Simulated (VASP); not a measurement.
Input of a VASP 6.6.1 run:

The input INCAR:

```
SYSTEM = TiGa15N16
  ALGO = All
  EDIFF = 1E-5
  ENCUT = 450
  GGA = PS
  ISIF = 2
  ISMEAR = 0
  ISPIN = 2
  ISYM = 0
  LASPH = .TRUE.
  LCHARG = .FALSE.
  LDAU = .TRUE.
  LDAUJ = 0 0 0
  LDAUL = 2 -1 -1
  LDAUPRINT = 1
  LDAUTYPE = 2
  LDAUU = 3 0 0
  LMAXMIX = 4
  LORBIT = 11
  LREAL = Auto
  LWAVE = .FALSE.
  MAGMOM = 1 0 0 0 0 0 0 0 0 0 0 0 0 0 0 0 0 0 0 0 0 0 0 0 0 0 0 0 0 0 0 0
  NELM = 120
  PREC = Accurate
  SIGMA = 0.03
```

Contents of KPOINTS:

```
k-points
0
G
  3 3 2
  0 0 0
```

File POSCAR:

```
TiGa15N16
1.0
    6.3800000000      0.0000000000      0.0000000000
   -3.1900000000      5.5252420762      0.0000000000
    0.0000000000      0.0000000000     10.3780000000
Ti Ga N
1 15 16
Direct
    0.3333333333      0.1666666667      0.0000000000
    0.3333333333      0.1666666667      0.5000000000
    0.3333333333      0.6666666667      0.0000000000
    0.3333333333      0.6666666667      0.5000000000
    0.8333333333      0.1666666667      0.0000000000
    0.8333333333      0.1666666667      0.5000000000
    0.8333333333      0.6666666667      0.0000000000
    0.8333333333      0.6666666667      0.5000000000
    0.1666666667      0.3333333333      0.2500000000
    0.1666666667      0.3333333333      0.7500000000
    0.1666666667      0.8333333333      0.2500000000
    0.1666666667      0.8333333333      0.7500000000
    0.6666666667      0.3333333333      0.2500000000
    0.6666666667      0.3333333333      0.7500000000
    0.6666666667      0.8333333333      0.2500000000
    0.6666666667      0.8333333333      0.7500000000
    0.3333333333      0.1666666667      0.1875000000
    0.3333333333      0.1666666667      0.6875000000
    0.3333333333      0.6666666667      0.1875000000
    0.3333333333      0.6666666667      0.6875000000
    0.8333333333      0.1666666667      0.1875000000
    0.8333333333      0.1666666667      0.6875000000
    0.8333333333      0.6666666667      0.1875000000
    0.8333333333      0.6666666667      0.6875000000
    0.1666666667      0.3333333333      0.4375000000
    0.1666666667      0.3333333333      0.9375000000
    0.1666666667      0.8333333333      0.4375000000
    0.1666666667      0.8333333333      0.9375000000
    0.6666666667      0.3333333333      0.4375000000
    0.6666666667      0.3333333333      0.9375000000
    0.6666666667      0.8333333333      0.4375000000
    0.6666666667      0.8333333333      0.9375000000
```

Potentials or basis: VASP PAW PBE potentials, release 64 (Ti_sv, Ga_d, N).

The run is started by

```console
$ cat potpaw_PBE.64/Ti_sv/POTCAR potpaw_PBE.64/Ga_d/POTCAR potpaw_PBE.64/N/POTCAR > POTCAR
$ mpirun -np 1 vasp_std > vasp.out
```

Task: Predict the site moments.

Result: Ti +0.75; Ga +0.00, +0.01, +0.02, -0.00; N -0.01, +0.00, -0.00 μB.

Task: Predict the largest force.

Result: 1.378 eV/Å.

Task: What does it give for the net moment?

Result: 0.89 μB per cell.

Forces in eV/Å, atoms in the order of the input:
```
Ti  -0.084  0.049 -0.451
Ga   0.003 -0.002 -0.217
Ga  -0.068 -0.048 -0.113
Ga  -0.002  0.002 -0.138
Ga   0.007  0.083 -0.113
Ga  -0.003  0.001 -0.138
Ga   0.033 -0.019 -0.084
Ga   0.000  0.000 -0.126
Ga  -0.059  0.035  0.083
Ga  -0.114  0.066 -0.223
Ga  -0.051 -0.044 -0.002
Ga  -0.036 -0.188 -0.227
Ga   0.012  0.067 -0.001
Ga   0.144  0.125 -0.227
Ga   0.006 -0.004 -0.046
Ga   0.016 -0.009 -0.187
N   -0.070  0.042  1.376
N   -0.002  0.001  0.239
N    0.005  0.023  0.088
N    0.018 -0.011  0.173
N   -0.017 -0.016  0.088
N    0.018 -0.010  0.173
N    0.013 -0.007  0.036
N   -0.027  0.015  0.127
N   -0.003  0.001  0.122
N   -0.975  0.561 -0.074
N    0.014 -0.017  0.151
N    0.129 -1.135 -0.329
N    0.022 -0.003  0.151
N    1.048  0.454 -0.326
N   -0.004  0.002  0.100
N    0.028 -0.017  0.116
```

Caveat: the k mesh is coarse (spacing up to 0.38 Å⁻¹), so the values aren't converged; the PAW data sets were made with another functional, which shifts forces and pressure a little; the cell's inner coordinates are idealised or old, which leaves forces on the atoms. The state reached can hang on the start; a lower one may exist.

Run time: the PBEsol+U single point behind this (32 atoms in its input) needed 58 min (wall time) on one MPI rank of Intel Xeon Platinum 8488C (Sapphire Rapids). The host was shared, so the time is rough.
